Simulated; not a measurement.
**BaSn₂**

Level of theory: DFT, PBEsol, scalar-relativistic, no spin polarisation; plane waves to 420 eV with PAW datasets, 8×8×6 k-mesh, Gaussian smearing of 0.05 eV. The datasets are the program's generated set soft_2.

```yaml
crystal:
  lattice:
    - [4.68229, 0.00000, 0.00000]
    - [-2.34114, 4.05498, 0.00000]
    - [0.00000, 0.00000, 5.42115]
  atoms:
    - { symbol: Ba, position: [0.00000, 0.00000, 0.50000] }
    - { symbol: Sn, position: [0.66667, 0.33333, 0.89570] }
    - { symbol: Sn, position: [0.33333, 0.66667, 0.10430] }
```

The chain of runs began from a measured cell (COD), expanded in volume.

Cell and atoms are those of this level's equilibrium.

The cell has space group P-3m1 (read at 0.01 Å). In it the stress is 0.00, 0.00, 0.00, 0.00, 0.00, 0.00 GPa and the largest force component 0.000 eV/Å. Each change below starts from this cell, without further relaxation. Stress is in GPa, positive in compression, in the order xx, yy, zz, yz, xz, xy; energies are counted from the cell above and are free energies with the smearing's entropy, which match forces and stress in a metal.

What happens when atom 1 (Ba) is moved by 0.02 Å along y?

The energy changes by 0.5 meV per cell, and the force on it along the shift is -0.054 eV/Å (−F/u = 2.68 eV/Å²). Stress: 0.00, 0.00, 0.00, 0.00, 0.00, 0.00.
| atom | Fx (eV/Å) | Fy | Fz |
| --- | --- | --- | --- |
| Ba1 | 0.000 | -0.054 | 0.000 |
| Sn2 | 0.000 | 0.026 | 0.000 |
| Sn3 | 0.000 | 0.027 | 0.000 |

A single strain component, atoms carried along, gave the stress 0.37, -0.31, 0.02, 0.62, 0.00, 0.00. Which component, and about how large?

An engineering strain of -2 % in yz; the energy changes by 4.0 meV per cell.

Spin–orbit coupling, which matters for such heavy elements, is left out.

Timing: 3 timed runs behind this (PBEsol single point; inputs of 3 atoms) took 5 to 13 s of wall time each, on 4 threads (processor not recorded). Launch command: `dft run input.yaml --threads 4 --pin off --max-ram 4096MiB --backend cpu --events-out ev --progress --plain --runs-dir out`. The program was a development build.
